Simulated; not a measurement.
**TiOs, settings compared**

Input:

```yaml
crystal:
  lattice:
    - [3.102973, 0.0, 0.0]
    - [0.0, 3.102973, 0.0]
    - [0.0, 0.0, 3.102973]
  atoms:
    - { symbol: Os, position: [0.0, 0.0, 0.0] }
    - { symbol: Ti, position: [0.5, 0.5, 0.5] }
  symmetry: { tolerance: 0.0003 }
kpoints:
  mp_grid: { grid: [6, 6, 6], shift: [0, 0, 0] }
magnetization:
  spin_polarized: false
scf:
  occupations: { method: fermi_dirac }
hamiltonian:
  pseudopotentials: { kind: paw }
  xc: pbe
basis:
  ecutwfc: 420
output:
  forces: true
  stress: true
  eigenvalues: true
```

The command:

```bash
dft run input.yaml --threads 1 --pin off --max-ram 2560MiB --backend cpu --events-out ev --progress --plain --runs-dir out
```

Origin of the cell: a database entry, scaled a little.

The smearing width isn't typed, so it takes its default of 0.1 eV.

Output of this run (shortened):

```
Pseudopotentials: kind: paw
Pseudopotential: Os, paw, valence charge 16, recommended cutoff 420 eV (normal), Os.paw
Pseudopotential: Ti, paw, valence charge 12, recommended cutoff 420 eV (normal), Ti.paw
Functional definition: PBE
  exchange = pbe_x(kappa = kappa, mu = beta*pi^2/3)
  correlation = pbe_c(beta = beta)
Crystal: 2 atoms, lattice volume = 29.877 Å³
Basis set: ecut = 420 eV, 587 PW (Γ), exchange–correlation on 48×48×48 points (8 copies of the dense FFT grid, shifted against one another)
Bands: 18, of which v1, the nominal top of the filled ones, is band 14 counted from 1 (13 counted from 0)
Symmetry: 48 space group operations
Space group: Pm-3m (ITA 221), of the structure as read, at distance tolerance 9.3e-4 Å
k-points: 20 of 216
[… 4 lines left out …]
Initial density: superposition of atomic densities (neutral atoms: chi_scale 0, normalization atom), corrected by the library's trained network
Functional: x = pbe(κ = 0.804, μ = 0.219515), c = pbe(β = 0.066725)
SCF iter   1: F=—  HF=-13885.609057 eV  Δρ=3.04e-3  dr2=1.46e-3
SCF iter   2: F=—  HF=-13885.609490 eV  Δρ=1.47e-3  dr2=2.74e-4
SCF iter   3: F=—  HF=-13885.609564 eV  Δρ=1.60e-4  dr2=4.54e-6
SCF iter   4: F=—  HF=-13885.609570 eV  Δρ=4.06e-5  dr2=1.62e-7
SCF iter   5: F=-13885.609570 eV  HF=-13885.609570 eV  Δρ=4.96e-6  dr2=2.05e-9
SCF iter   6: F=-13885.609570 eV  HF=-13885.609570 eV  Δρ=4.93e-7  dr2=2.02e-11
SCF 1 converged in 6 iterations: F = -13885.609570 eV  dr2 = 2.02e-11
SCF converged after 6 iterations
Free energy (F): -13885.609570 eV
Harris-Foulkes:  -13885.609570 eV  (|F-HF|=1.82e-12)
Internal energy: -13885.594329 eV  (E = F + TS)
E sigma→0 (E₀):  -13885.601950 eV
Entropy (-TS):   -0.015242 eV (-7.621 meV/atom)
Fermi energy:    19.939782 eV
--- Per-component energies (eV) ---
  E_band       = -239.067871
  E_kinetic    = 835.085568
  E_local      = -1614.397629  (includes V_loc(G=0)·N_el)
  E_nonlocal   = 3.860876
  E_hartree    = 661.325642
  E_xc         = -365.112277
  E_vxc        = -407.234948  (∫ρ·V_xc dr)
  E_paw        = -10058.485471  (= ΣΔE_a)
  E_vpaw       = -379.033122  (= ΣTr[D̂ρ^β])
  E_aug_tail   = 0.000035  (compensation charges beyond the density's cutoff)
  E_ewald      = -3347.871073
  E_smearing   = -0.015242  (= −TS)
  Σ components = -13885.609570   (vs F -13885.609570, Δ=0.00e0)
--- Forces (eV/Å), atoms counted from 1 ---
  atom   1  Os    -0.000000     0.000000     0.000000
  atom   2  Ti     0.000000    -0.000000     0.000000
  max |Σ_I F_I| component: 0.0 eV/Å
--- Stress (GPa, compression-positive) ---
       -2.006579       0.000000       0.000000
        0.000000      -2.006579       0.000000
        0.000000       0.000000      -2.006579
  P = ⅓ Tr σ = -2.0066 GPa (-20.066 kbar)
```

The same input was run again with these changes:

1. `basis.xc_grid` default → 1; `magnetization` { spin_polarized: false } → { spin_polarized: true } (starts: ferro); `kpoints.mp_grid.grid` [6, 6, 6] → [3, 3, 3]; typed moments: Os1 2, Ti2 1
2. `scf.lower_state_search` default → full
3. `basis.ecutrho_ratio` default → 4; `hamiltonian.xc` pbe → r2scan
4. `kpoints.mp_grid.kspacing` default → 0.3; `scf.max_iter` default → 50

| run | end | SCF iterations | P (GPa) | max force component (eV/Å) | moment (μB) | ΔE(σ→0) (meV/atom) |
| --- | --- | --- | --- | --- | --- | --- |
| base | converged | 6 | -2.01 | 0.000 | – | 0 |
| 1 | converged | 11 | -0.90 | 0.000 | 0.00 | -69.49 |
| 2 | converged | 12 | -2.01 | 0.000 | – | 0.00 |
| 3 | converged | 9 | -5.40 | 0.000 | – | – |
| 4 | input refused | 0 | – | – | – | – |

Energies are compared only where functional, datasets, charge and starting cell are the same.

Not properties of the system: run 1 (too coarse or loose: `kpoints.mp_grid.grid` = [3, 3, 3]).

Caveats of the base run: no moments, though an odd count or open d shells may carry them; no spin-orbit coupling, though heavy elements are present; the k mesh is coarse if the cell is a metal.

Run 1: a starting moment was lost.
Run 3: the cutoff lies below the datasets' advice.

The base run took 0.77 s of wall time on 1 CPU thread(s) of a shared host, from the program's own first density.
